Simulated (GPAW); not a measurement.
The system is AlIr.

```
Ir Al
1.0
     2.99455    0.00000    0.00000
     0.00000    2.99455    0.00000
     0.00000    0.00000    2.99455
Ir Al
1 1
Direct
  0.50000 0.50000 0.50000
  0.00000 0.00000 0.00000
```

The cell comes from a database or a generator and needn't be the stable form of this composition.

| Item | Value |
| --- | --- |
| Program | GPAW 26.7.0 |
| Task | relaxation of cell and atoms |
| Functional | PBEsol |
| Dispersion | D3(BJ)+ATM |
| Potentials or basis | PAW data sets generated in the run's folder for this functional |
| Cutoff | 600 eV |
| Basis | pw |
| k mesh | 9 × 9 × 9 |
| Occupations | fermi-dirac, width 0.05 eV |
| Spin | no spin polarisation |

At the start: pressure -6.0 GPa; volume 13.43 Å³/atom.

Q: How do energy, volume and symmetry change on relaxing?

A: Over 3 steps the energy falls by 6.0 meV/atom and the volume is 13.10 Å³/atom (-2.4 %); space group Pm-3m (No. 221, to 0.05 Å).

Step by step:
```
step  energy change (eV)  largest force (eV/Å)  pressure (GPa)  volume (Å³)
   1              0.0000                0.0000           -5.95        26.85
   2             -0.0083                0.0000           -3.39        26.57
   3             -0.0120                0.0000            0.11        26.20
```

Final structure:
```
CELL_PARAMETERS angstrom
2.97021 0.00000 0.00000
0.00000 2.97021 0.00000
0.00000 0.00000 2.97021
ATOMIC_POSITIONS crystal
Ir 0.50000 0.50000 0.50000
Al 0.00000 0.00000 0.00000
```

Caveat: the real-space grid changes only in steps as the cell moves; pairwise dispersion overbinds metals, which lowers pressure and volume.

The GPAW run behind this (2 atoms in its input) needed 31 s of wall time on one thread of Arm Neoverse V2. The host was shared with other jobs.
